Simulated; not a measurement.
Set up this calculation, as the native input.

```
Task                : projected density of states
Functional          : HSE06
Potentials or basis : built-in PAW
Cutoff              : 420 eV (not typed: the program's choice for these potentials)
k mesh              : 5 × 5 × 5
Occupations         : fermi-dirac, width 0.05 eV
Spin                : no spin polarisation
```

Ba2NF:

```
Ba F N
1.0
     2.01082    1.16095    6.67510
    -2.01082    1.16095    6.67510
     0.00000   -2.32190    6.67510
Ba F N
2 1 1
Direct
  0.24236 0.24236 0.24236
  0.75764 0.75764 0.75764
  0.00000 0.00000 0.00000
  0.50000 0.50000 0.50000
```

The cell comes from a database or a generator and needn't be the stable form of this composition.

The input as run:

input.yaml

```yaml
crystal:
  lattice:
    - [2.0108224243, 1.160948868, 6.67510314]
    - [-2.0108224243, 1.160948868, 6.67510314]
    - [0.0, -2.3218977359, 6.67510314]
  atoms:
    - { symbol: Ba, position: [0.24235998, 0.24235998, 0.24235998] }
    - { symbol: Ba, position: [0.75764002, 0.75764002, 0.75764002] }
    - { symbol: F, position: [0.0, 0.0, 0.0] }
    - { symbol: "N", position: [0.5, 0.5, 0.5] }
hamiltonian:
  xc: hse06
  pseudopotentials: { kind: paw }
kpoints:
  mp_grid: { grid: [5, 5, 5] }
scf:
  occupations: { method: fermi_dirac, width: 0.05 }
  n_extra_bands: 10
output:
  forces: true
  stress: true
  eigenvalues: true
  dos: { projected: true, de: 0.05 }
  write_density: true
  write_potential: true
  elf: true
  volumetric_format: npy
```

Potentials or basis: built-in PAW.

Command:

```bash
$ dft run input.yaml --threads 2 --pin off --max-ram 5632MiB --backend cpu --events-out ev --progress --plain --runs-dir out
```

It gave:

```
Pressure               : -1.3 GPa
Largest force          : 0.344 eV/Å
Band gap on the k mesh : 2.11 eV, indirect (least direct gap 2.18 eV)
```

Caveat: odd divisions of the mesh miss points on the zone boundary, where band edges often lie, so the gap on the mesh can be too wide; spin-orbit coupling is left out, which moves the levels of the heavy elements; the PAW data sets come from PBE, with cores solved anew for the run's functional, which leaves a small shift of forces and pressure; the density of states is complete only up to the lowest level of the last band computed; the thresholds are loose for stress.

It took 54 s on 2 threads of Intel(R) Xeon(R) 6975P-C (Granite Rapids), with other jobs on the host, peak memory 2.6 GiB.
